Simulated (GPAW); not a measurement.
Runs of GPAW 26.7.0 on CSO. It takes space group R3m (No. 160, trigonal). Conventional cell: a = 6.588 Å, b = 6.588 Å, c = 6.071 Å, α = 90.00°, β = 90.00°, γ = 120.00°. S (site symmetry 3m) has 1 C at 1.56 Å as nearest neighbours. O (site symmetry 3m) has 1 C at 1.18 Å as nearest neighbours. Around C (site symmetry 3m) lie 1 O at 1.18 Å. The cell comes from a database or a generator and needn't be the stable form of this composition.

```tsv
task	level	potentials or basis	band path	band points	gap on the mesh (eV)	pressure (GPa)	V0 of scaled cells (Å³/atom)	B0 (GPa)	largest force (eV/Å)
band structure	PBEsol	PAW data sets generated in the run's folder for this functional, pw	GPZQGFP1Q1LZ	100	4.95	-0.5	-	-	0.86
band structure	LDA	the program's PAW data sets (release 1.2.1) made for this functional, pw	GPZQGFP1Q1LZ	100	4.83	-2.2	-	-	1.17
equation of state	PBEsol	PAW data sets generated in the run's folder for this functional, pw	-	-	-	-	25.18	65	-
equation of state	LDA	the program's PAW data sets (release 1.2.1) made for this functional, pw	-	-	-	-	24.54	68	-
band structure	r2SCAN	GPAW PAW data sets (gpaw-data 1.2.1), pw	GPZQGFP1Q1LZ	100	(b)	(a)	-	-	1.41
```

Alike in all rows: no spin polarisation; cell as given; k mesh 5 × 5 × 5; cutoff (eV) 800; smearing fermi-dirac 0.05 eV.

Question: Estimate the missing entries.

Answer: (a) -1.7; (b) 5.41.

Caveats: the cell was scaled at fixed shape and fractional positions, which overstates the stiffness of a crystal with free parameters, most of all of layers and chains (some runs); forces of over 1 eV/Å show positions far from the minimum, so gaps and moduli don't describe the material at rest (some runs); the PAW data sets were made with another functional, which shifts forces and pressure a little (some runs).

A k mesh can miss the band edges.

Not every run made on this cell is shown here.

Wall-clock times with 3 atoms in the input: LDA band structure, 81 s; PBEsol band structure, 84 s; LDA equation of state, 1.7 min; PBEsol equation of state, 1.9 min; r2SCAN band structure, 3.9 min. They ran on one thread of AMD EPYC 7B13 (Zen 3). This isn't a like-for-like benchmark. The hosts were shared, so the times are rough.
